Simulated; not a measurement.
Mo2C under uniaxial strain: field gradients at the nuclei

Cell: an entry of the Crystallography Open Database (COD), ions relaxed with PBE at fixed cell.

```xyz
12
Lattice="4.7350 0.0000 0.0000 0.0000 6.0250 0.0000 0.0000 0.0000 5.2100" Properties=species:S:1:pos:R:3 pbc="T T T"
Mo    1.1623    0.7354    0.4145
Mo    1.2052    2.2771    3.0195
Mo    3.5298    2.2771    4.7955
Mo    3.5727    0.7354    2.1905
Mo    3.5727    5.2896    4.7955
Mo    3.5298    3.7479    2.1905
Mo    1.2052    3.7479    0.4145
Mo    1.1623    5.2896    3.0195
C     0.0000    2.2716    1.3025
C     2.3675    0.7409    3.9075
C     0.0000    3.7534    3.9075
C     2.3675    5.2841    1.3025
```

Sites (sets of like atoms) are named by element and the number of their first atom in this list.

All values are calculated (DFT, PBE, plane waves and PAW, scalar-relativistic, 420 eV cutoff, Γ-centred 9×7×9 k-points, Fermi–Dirac smearing 0.05 eV), not measured.

The cell is stretched along z (the third Cartesian axis of the run's cell), x and y held, and the ions relax again each time.

```
strain along z (%)  Mo: V along z (10²¹ V/m²)  C: V along z (10²¹ V/m²)
                -3                       0.32                     -0.26
                -2                       0.78                     -0.24
                -1                          ?                         ?
                 0                       1.76                     -0.20
                +1                       2.26                     -0.17
                +2                       2.73                     -0.15
                +3                       3.19                     -0.13
```

Q: Estimate the row at -1 % from the others.

A: Mo: 1.26; C: -0.23. Worked for Mo: a straight line through the other 6 rows has a slope of 0.482 × 10²¹ V/m² per per cent of strain and gives 1.28 at -1 %, against 1.26 from the run, so the response is nearly linear here. Worked for C: a straight line through the other 6 rows has a slope of 0.021 × 10²¹ V/m² per per cent of strain and gives -0.22 at -1 %, against -0.23 from the run; the response is too small for these digits to tell its shape.

With no gap above 0.1 eV, as in a metal, the gradients can converge slowly in k. Without spin–orbit coupling (the program notes it for Mo) the gradients can shift by some per cent, and by up to a factor of two, as the program warns.

Time and hardware: 7 timed runs behind this (inputs of 12 atoms) took 16 to 35 s of wall time each (median 25 s), on 4 threads of Intel Xeon 6975P-C (Granite Rapids). Launch command: `dft run input.yaml --threads 4 --pin off --max-ram 8192MiB --backend cpu --events-out ev --progress --plain --runs-dir out`. The hosts were shared with other jobs. The program was a development build.
